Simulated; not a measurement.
# SrAl₂B₂O₇: reading a single point

```
O Sr Al B
1.0
     2.45490    4.25200    0.00000
    -2.45490    4.25200    0.00000
     0.00000   -2.83467    7.98822
O Sr Al B
7 1 2 2
Direct
  0.50000 0.49990 0.49990
  0.32050 0.95720 0.79270
  0.51500 0.32050 0.79270
  0.95720 0.51500 0.79270
  0.48500 0.04280 0.20730
  0.04280 0.67950 0.20730
  0.67950 0.48500 0.20730
  0.00000 0.00000 0.00000
  0.57040 0.57030 0.71110
  0.42960 0.42970 0.28890
  0.73530 0.73520 0.20580
  0.26470 0.26480 0.79420
```

The numbers come from plane-wave PAW DFT: r2SCAN, no spin polarisation, 500 eV, 6×6×6 Γ-centred k points, fermi-dirac occupations (width 0.037 eV). Nothing was relaxed.

(1) Is the cell too large or too small?

(2) Which atom feels the largest force, and which way?

(3) What is the band gap?

(4) How is the charge shared?

(5) What is the character of the valence top and the conduction bottom?

Origin: a database entry at a rescaled volume. Caveats: forces this large suggest misplaced atoms in the database entry; atoms or cell far from equilibrium.

Answers

(1) The pressure is 0.0 GPa (compression positive), so with the atoms held at these fractions the cell is close to zero pressure; the forces are large, so a full relaxation may end otherwise.

(2) The largest is on Al9 (and as large on other atoms): 2.05 eV/Å, components (0.00, 0.00, -2.05). It makes 0° with the line to a nearest neighbour, O1 at 1.69 Å, pointing towards it.

(3) The gap is 4.68 eV, indirect (the least direct gap found is 4.69 eV).

(4) Bader charges in e: Sr +1.69, Al +2.59, B +2.42, O -1.67. In the mean Al gives up most and O takes most.

(5) Within 0.7 eV of the edges, the states project mainly on O p (93 %) below the gap and on Sr s (40 %) and O s (19 %) above it.

Run time: the run behind this (12 atoms in its input) took 2.2 min of wall time on one thread (processor not recorded). The program was a development build.
